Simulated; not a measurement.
The system is Pt.

```xyz
1
Lattice="0.0000 1.9609 1.9609 1.9609 0.0000 1.9609 1.9609 1.9609 0.0000" Properties=species:S:1:pos:R:3 pbc="T T T"
Pt    0.0000    0.0000    0.0000
```

Base run:

```yaml
Program: an electronic-structure code
Functional: r2SCAN
Potentials_or_basis: all-electron LAPW, scalar-relativistic
Cutoff: 270 eV (chosen from the basis error)
Basis_error_allowed: 0.001 eV/atom
k_mesh: 12 × 12 × 12
Occupations: fermi-dirac, width 0.05 eV
Spin: no spin polarisation
```

Its results: pressure 4.2 GPa.

Problem. The run is repeated on the same cell with these changes: functional from r2SCAN to BLYP. What comes out?

Solution. Pressure 25.6 GPa.

Caveats: so large a pressure means that the cell lies far from this level's equilibrium, or that cutoff or potentials fall short (some runs).

Wall times: BLYP band structure, 13 s; r2SCAN band structure, 15 s. They ran on one thread of Arm Neoverse V1. Each time covers all that its run computed. The hosts were shared, and the program was a development build.
